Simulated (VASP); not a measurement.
FeI2:

```
CELL_PARAMETERS angstrom
4.04000 0.00000 0.00000
-2.02000 3.49874 0.00000
0.00000 0.00000 6.75000
ATOMIC_POSITIONS crystal
I 0.66667 0.33333 0.75000
I 0.33333 0.66667 0.25000
Fe 0.00000 0.00000 0.00000
```

```yaml
Program: VASP 6.6.1
Task: relaxation of cell and atoms
Functional: PBE
Dispersion: D3
Potentials_or_basis: VASP PAW PBE potentials, release 64 (I, Fe)
Cutoff: 600 eV
k_mesh: 8 × 8 × 4
Occupations: fermi-dirac, width 0.05 eV
Spin: collinear spin, ferromagnetic start
Starting_moments: "[0.0, 0.0, 3.0] μB"
```

At the start: pressure -2.1 GPa; volume 31.80 Å³/atom.

Question: Where does the relaxation end?

Answer: Over 11 steps the energy falls by 19.5 meV/atom and the volume is 31.13 Å³/atom (-2.1 %); space group P-3m1 (No. 164, to 0.05 Å); moment 4.00 μB per cell.

The path:
| step | energy change (eV) | largest force (eV/Å) | pressure (GPa) | volume (Å³) |
| --- | --- | --- | --- | --- |
| 1 | 0.0000 | 0.5633 | -2.09 | 95.41 |
| 2 | -0.0442 | 0.1936 | 2.30 | 89.80 |
| 3 | -0.0475 | 0.2202 | -0.19 | 91.18 |
| 4 | -0.0482 | 0.1955 | -0.04 | 90.94 |
| 5 | -0.0486 | 0.1433 | 0.25 | 90.55 |
| 6 | -0.0486 | 0.1587 | 0.17 | 90.65 |
| 7 | -0.0512 | 0.1308 | 0.13 | 91.04 |
| 8 | -0.0561 | 0.0480 | 0.02 | 92.24 |
| 9 | -0.0539 | 0.1082 | -0.10 | 94.67 |
| 10 | -0.0571 | 0.0137 | 0.00 | 93.13 |
| 11 | -0.0584 | 0.0017 | -0.04 | 93.40 |

Final structure:
```
CELL_PARAMETERS angstrom
3.99344 0.00000 0.00000
-1.99672 3.45842 0.00000
0.00000 0.00000 6.76255
ATOMIC_POSITIONS crystal
I 0.66667 0.33333 0.76102
I 0.33333 0.66667 0.23898
Fe 0.00000 0.00000 0.00000
```

Timing: the PBE+D3 cell relaxation behind this (3 atoms in its input) took 15 min of wall time on one MPI rank of Intel Xeon Platinum 8488C (Sapphire Rapids). The command was `mpirun -np 1 vasp_std > vasp.out`. The host was shared with other jobs, which can slow a run.
